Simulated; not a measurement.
Lu2CdSe4 (Fd-3m) from a database structure at its r2SCAN geometry, run at 2 levels of theory. Calculated for a static, non-magnetic cell.

The r2SCAN input:
```yaml
crystal:
  lattice:
    - [0.0, 5.7776640202, 5.7776640202]
    - [5.7776640202, 0.0, 5.7776640202]
    - [5.7776640202, 5.7776640202, 0.0]
  atoms:
    - { symbol: Lu, position: [0.625, 0.125, 0.125] }
    - { symbol: Lu, position: [0.125, 0.625, 0.125] }
    - { symbol: Lu, position: [0.125, 0.125, 0.625] }
    - { symbol: Lu, position: [0.125, 0.125, 0.125] }
    - { symbol: Cd, position: [0.75, 0.75, 0.75] }
    - { symbol: Cd, position: [0.5, 0.5, 0.5] }
    - { symbol: Se, position: [0.3518674356, 0.8827108548, 0.8827108548] }
    - { symbol: Se, position: [0.8827108548, 0.3518674356, 0.8827108548] }
    - { symbol: Se, position: [0.8827108548, 0.8827108548, 0.3518674356] }
    - { symbol: Se, position: [0.8827108548, 0.8827108548, 0.8827108548] }
    - { symbol: Se, position: [0.8981325644, 0.3672891452, 0.3672891452] }
    - { symbol: Se, position: [0.3672891452, 0.8981325644, 0.3672891452] }
    - { symbol: Se, position: [0.3672891452, 0.3672891452, 0.8981325644] }
    - { symbol: Se, position: [0.3672891452, 0.3672891452, 0.3672891452] }
kpoints:
  mp_grid: { grid: [4, 4, 4] }
  band_path:
    path:
      - [0.0, 0.0, 0.0]
      - [0.5, 0.0, 0.5]
      - [0.625, 0.25, 0.625]
      - [0.375, 0.375, 0.75]
      - [0.5, 0.5, 0.5]
      - [0.5, 0.25, 0.75]
    npoints: 1
hamiltonian:
  xc: r2scan
scf:
  occupations: { method: fixed }
  n_extra_bands: 7
output:
  forces: true
  stress: true
  eigenvalues: true
```

Main results, then, where recorded, the levels near the gap in eV from the Fermi energy (columns number the bands from 0), one row a point of the path (Γ, X, U, K, L, W):
```
Crystal: 14 atoms, lattice volume = 385.733 Å³
Symmetry: 48 space group operations
Space group: Fd-3m (ITA 227)
```
```
Basis set: ecut = 500 eV, 9841 PW (Γ)
Bands: 141, of which v1, the nominal top of the filled ones, is band 134 counted from 1 (133 counted from 0)
k-points: 8 of 64
Free energy (F): -119360.361943 eV
Fermi energy:    8.407382 eV
--- Forces (eV/Å), atoms counted from 1 ---
  atom   1  Lu      0.00000      0.00000      0.00000
  atom   2  Lu      0.00000      0.00000      0.00000
  atom   3  Lu      0.00000      0.00000      0.00000
  atom   4  Lu      0.00000      0.00000      0.00000
  atom   5  Cd      0.00000      0.00000      0.00000
  atom   6  Cd      0.00000      0.00000      0.00000
  atom   7  Se    -0.00003      0.00003      0.00003
  atom   8  Se      0.00003    -0.00003      0.00003
  atom   9  Se      0.00003      0.00003    -0.00003
  atom  10  Se    -0.00003    -0.00003    -0.00003
  atom  11  Se      0.00003    -0.00003    -0.00003
  atom  12  Se    -0.00003      0.00003    -0.00003
  atom  13  Se    -0.00003    -0.00003      0.00003
  atom  14  Se      0.00003      0.00003      0.00003
--- Stress (GPa, compression-positive) ---
       -0.002562       0.000000       0.000000
        0.000000      -0.002562       0.000000
        0.000000       0.000000      -0.002562
  P = ⅓ Tr σ = -0.0026 GPa (-0.026 kbar)
```
```tsv
band_129	band_130	band_131	band_132	band_133	band_134	band_135	band_136
-0.967	-0.967	0.000	0.000	0.000	1.092	2.457	2.457
-1.354	-0.867	-0.867	-0.683	-0.683	2.629	2.629	3.980
-1.066	-1.060	-0.949	-0.810	-0.591	2.850	2.969	3.461
-1.066	-1.060	-0.949	-0.810	-0.591	2.850	2.969	3.461
-0.854	-0.854	-0.699	-0.344	-0.344	2.667	2.674	3.149
-1.244	-0.977	-0.977	-0.787	-0.787	3.197	3.197	3.328
```

r2SCAN gives a direct gap of 1.09 eV at Γ.

Question: In the first input these blocks are replaced (the band path and keys that only write files left aside):
```yaml
kpoints:
  mp_grid: { grid: [2, 2, 2] }
hamiltonian:
  xc: pbe0
```
What comes out?

Answer:
```
Basis set: ecut = 420 eV, 7631 PW (Γ)
Bands: 141, of which v1, the nominal top of the filled ones, is band 134 counted from 1 (133 counted from 0)
k-points: 3 of 8
Exchange kernel: α = 0.2500, full range, Wigner–Seitz truncation, v(0) = 7347.9020 eV·Å³, q-mesh 2×2×2
hybrid outer 1: dexx = +1.439e-1 eV, tail = 2.34e-3 eV
hybrid outer 2: dexx = +1.538e-5 eV, tail = 1.31e-6 eV, Δε = 4.80e-3 eV, ΔF = 9.15e-4 eV/Å
hybrid outer 3: dexx = +2.349e-8 eV, tail = 4.15e-9 eV, Δε = 2.42e-4 eV, ΔF = 2.28e-5 eV/Å
Free energy (F): -119221.512563 eV
Fermi energy:    7.785177 eV
--- Forces (eV/Å), atoms counted from 1 ---
  atom   1  Lu      0.00000      0.00000      0.00000
  atom   2  Lu      0.00000      0.00000      0.00000
  atom   3  Lu      0.00000      0.00000      0.00000
  atom   4  Lu      0.00000      0.00000      0.00000
  atom   5  Cd      0.00000      0.00000      0.00000
  atom   6  Cd      0.00000      0.00000      0.00000
  atom   7  Se    -0.04209      0.04209      0.04209
  atom   8  Se      0.04209    -0.04209      0.04209
  atom   9  Se      0.04209      0.04209    -0.04209
  atom  10  Se    -0.04209    -0.04209    -0.04209
  atom  11  Se      0.04209    -0.04209    -0.04209
  atom  12  Se    -0.04209      0.04209    -0.04209
  atom  13  Se    -0.04209    -0.04209      0.04209
  atom  14  Se      0.04209      0.04209      0.04209
--- Stress (GPa, compression-positive) ---
        0.868217       0.000000       0.000000
        0.000000       0.868217       0.000000
        0.000000       0.000000       0.868217
  P = ⅓ Tr σ = 0.8682 GPa (8.682 kbar)
```
```tsv
band_129	band_130	band_131	band_132	band_133	band_134	band_135	band_136
-1.069	-1.069	0.000	0.000	0.000	2.199	3.656	3.656
-1.441	-0.921	-0.921	-0.750	-0.750	3.845	3.845	5.252
-1.138	-1.125	-1.018	-0.864	-0.644	4.073	4.207	4.720
-1.138	-1.125	-1.018	-0.864	-0.644	4.073	4.207	4.720
-0.907	-0.907	-0.778	-0.371	-0.371	3.861	3.867	4.403
-1.318	-1.055	-1.055	-0.836	-0.836	4.469	4.469	4.560
```
The PBE0 gap is direct at Γ: 2.20 eV. With the atoms held, the mean pressure is +0.9 GPa (compression positive). The stress of a hybrid is loosely converged here.

Small level splittings and stresses of the hybrids carry the error of their coarser meshes.

Totals of different functionals can't be compared.

The runs are scalar-relativistic, without spin-orbit coupling.

The meshes of the hybrids are coarse, so their gaps aren't converged to the digits shown.

Wall-clock times with 14 atoms in the input: r2SCAN single point, 12 s; PBE band structure, 17 s; PBE relaxation, 21 s; r2SCAN relaxation, 41 s; PBE0 single point, 88 s. They ran on one NVIDIA H100 GPU, with 2 threads of AMD EPYC 7R13 (Zen 3). The times give a sense of scale, and aren't a controlled comparison. The hosts were shared, and the program was a development build.
